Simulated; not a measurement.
**C: do energies and stresses tell the same story?**

Method: DFT r2SCAN, scalar-relativistic, plane waves, PAW.

Plane waves to 500 eV, a k mesh through Γ of 12×12×6 on the computed 4-atom cell and Gaussian smearing (0.02 eV); no spin polarisation.

Relaxed cell: P6_3/mmc, a = 2.503 Å, b = 2.503 Å, c = 4.169 Å, α = 90.00°, β = 90.00°, γ = 120.00°, 4 atoms in the primitive cell.

Energies at zero smearing and pressures from the stress tensor, at volumes with shape and atoms relaxed:
```csv
V (Å³/atom),E − E(first) (meV/atom),P (GPa)
5.316,0.00,31.24
5.486,-24.03,14.53
5.656,-31.54,0.00
5.825,-24.70,-12.62
5.995,-5.40,-23.59
```

**Question.** Check P = −dE/dV between neighbouring volumes, and get the bulk modulus from the pressures alone.

**Answer.** With 1 eV/Å³ = 160.2 GPa:
```
middle V (Å³/atom)  −ΔE/ΔV (GPa) mean P (GPa)
             5.401        22.688        22.884
             5.571         7.094         7.266
             5.740        -6.455        -6.306
             5.910       -18.229       -18.102
```

The two differ by 0.20 GPa at most. The mean of two end pressures misses the average over a step by about ΔV² P″/12, up to 0.20 GPa here; with that taken off 0.00 GPa remains. Around V = 5.656 Å³/atom, the two neighbours give B = −V ΔP/ΔV = 5.656 × 27.14 / 0.339 = 452.4 GPa, against B0 = 450.8 GPa from the Birch–Murnaghan fit of the energies.

Wall-clock times with 4 atoms in the input, where recorded: r2SCAN fixed-volume relaxation (7 runs), 7.8 to 27 s each; r2SCAN cell relaxation, 12 s; r2SCAN single point, 39 s. They ran on one thread of AMD EPYC 7R43 (Zen 3) or Intel Xeon Platinum 8488C (Sapphire Rapids). Each time covers all that its run computed. The hosts were shared, so the times are rough. The program was a development build.
